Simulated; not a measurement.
# ThCu2P2 (P-3m1): zero-pressure volume and bulk modulus with PBE + D3(BJ)-ATM

One table from this session's results is given with a row withheld; the runs are named, their logs left out.

Computed with an electronic-structure code (DFT PBE + D3(BJ)-ATM, scalar-relativistic, plane waves, PAW, unless a step's input says otherwise).

1 further run of the same task is left out (set aside as unsound or not needed).

**The system as given**

Symmetry: P-3m1, No. 164, trigonal system. Conventional cell: a = 4.021 Å, b = 4.021 Å, c = 6.491 Å, α = 90.00°, β = 90.00°, γ = 120.00°. Around Th (site symmetry -3m) lie 6 P at 2.90 Å and 6 Cu at 3.30 Å. Cu (site symmetry 3m) is surrounded by 4 P at 2.40 to 2.41 Å. P (site symmetry 3m) has 4 Cu at 2.40 to 2.41 Å and 3 Th at 2.90 Å as nearest neighbours.

Coordinates:

```
Th Cu P
1.0
     4.02120    0.00000    0.00000
    -2.01060    3.48246    0.00000
     0.00000    0.00000    6.49089
Th Cu P
1 2 2
Direct
  0.00000 0.00000 0.00000
  0.33333 0.66667 0.63861
  0.66667 0.33333 0.36139
  0.33333 0.66667 0.26788
  0.66667 0.33333 0.73212
```

An earlier run at PBE left this cell at 18.179 Å³/atom and 0.09 GPa (8×8×4 mesh), gap on the mesh 0.11 eV.

Set-up of the first run:

input.yaml

```yaml
crystal:
  lattice:
    - [4.0212034683, 0.0, 0.0]
    - [-2.0106017341, 3.4824643573, 0.0]
    - [0.0, 0.0, 6.490885594]
  atoms:
    - { symbol: Th, position: [0.0, 0.0, 0.0] }
    - { symbol: Cu, position: [0.3333333333, 0.6666666667, 0.6386116084] }
    - { symbol: Cu, position: [0.6666666667, 0.3333333333, 0.3613883916] }
    - { symbol: P, position: [0.3333333333, 0.6666666667, 0.2678839413] }
    - { symbol: P, position: [0.6666666667, 0.3333333333, 0.7321160587] }
basis:
  ecutwfc: 420
  ecutrho_ratio: 4
kpoints:
  mp_grid: { grid: [8, 8, 4] }
hamiltonian:
  xc: pbe
  dispersion: d3bjatm
scf:
  occupations: { method: gaussian, width: 0.05 }
output:
  forces: true
  stress: true
  eigenvalues: true
relax:
  f_tol: 0.02
  max_steps: 40
  cell: { stress_tol: 0.2, fix: [volume] }
```

The run is started by

```sh
$ dft run input.yaml --threads 8 --pin off --max-ram 12288MiB --backend cpu --events-out ev --progress --plain --runs-dir out
```

Steps of the session up to this table: At the given cell; Stepping to 17.729 Å³/atom; Stepping to 17.595 Å³/atom; Volume × 0.98 of the new zero; Volume × 1.02 of the new zero; Volume × 1.04 of the new zero; Volume × 1.06 of the new zero.

One table of the session follows, with a row left open; its other results are not shown here.

It belongs to the step «Energy and pressure against volume». 

```
volume (Å³/atom)  energy (meV/atom)  pressure (GPa)
          17.243               2.79            2.58
          17.595               0.00            0.00
          17.947               2.57           -2.31
          18.298                  ?               ?
          18.650              21.67           -6.25
```

Estimate the missing values for volume (Å³/atom) = 18.298.

Worked estimate for «energy (meV/atom)». A straight line through the neighbours (17.947, 2.57) and (18.650, 21.67) gives 2.57 + (21.67 − 2.57) × (18.298 − 17.947) / (18.650 − 17.947) = 12.11; a parabola fitted to 3 rows on both sides gives 9.78.

The run gave: energy (meV/atom): 9.96; pressure (GPa): -4.39. In «energy (meV/atom)» the line misses by +2.15 and the parabola by -0.18.

Timing: 8 of the runs behind this (inputs of 5 atoms) needed 3.1 to 6.1 s of wall time each (median 3.9 s), on 8 threads of Arm Neoverse V2. Of these: PBE fixed-volume relaxation, 6.1 s. The hosts were shared, so the times are rough. The program was a development build.
